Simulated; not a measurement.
Below is a relaxed structure of SnClF. It was relaxed at this level from a cell as deposited in COD.

All numbers below come from DFT PBE, scalar-relativistic, plane waves, PAW. Cutoff 420 eV, Γ-centred mesh, Gaussian smearing, no spin polarisation.

```
CELL_PARAMETERS angstrom
6.33238 0.00000 0.00000
0.00000 4.41955 0.00000
0.00000 0.00000 10.83339
ATOMIC_POSITIONS crystal
Sn 0.21693 0.25000 0.57529
Sn 0.28307 0.75000 0.07529
Sn 0.71693 0.25000 0.92471
Sn 0.78307 0.75000 0.42471
Cl 0.40219 0.25000 0.36674
Cl 0.09781 0.75000 0.86674
Cl 0.90219 0.25000 0.13326
Cl 0.59781 0.75000 0.63326
F 0.39897 0.25000 0.02234
F 0.10103 0.75000 0.52234
F 0.89897 0.25000 0.47766
F 0.60103 0.75000 0.97766
```

Energies over the elements count from the elements' standard structures at the same level (Cl₂, F₂ as molecules), with no fitted energy shifts. The references include grey tin.

Question: Find its symmetry and describe it.

Answer: Pnma (No. 62). Conventional cell: a = 6.332 Å, b = 4.420 Å, c = 10.833 Å. Around Sn lie 3 F at 2.27–2.40 Å and 1 Cl at 2.55 Å; Cl has 1 Sn at 2.55 Å; F has 3 Sn at 2.27–2.40 Å and 2 F at 2.60 Å.

Question: How far does it lie from the elements in energy?

Answer: −1.673 eV/atom. Whether it is stable depends on the other phases of the system, which aren't compared here.

Question: Is it a metal?

Answer: No, the gap on the 4×6×2 mesh is 3.54 eV.

The last run used a 4×6×2 mesh (in the run's order of axes) for its 12-atom cell and Gaussian smearing of 0.02 eV. Weakly bound directions are ill-defined at this level, which has no dispersion term. Kohn–Sham gaps at this level usually fall short of measured ones. Symmetry constrained the relaxation, so the result can be a saddle point.

Wall time of the runs with 12 atoms in the input, where recorded: PBE single point, 21 s; PBE cell relaxation (2 runs), 2.5 to 5.5 min each. They ran on one thread of Arm Neoverse V1. Launch command: `dft run input.yaml --threads 1 --pin off --max-ram 2560MiB --backend cpu --events-out ev --progress --plain --runs-dir out`. This isn't a like-for-like benchmark. The hosts were shared, so the times are rough. The program was a development build.
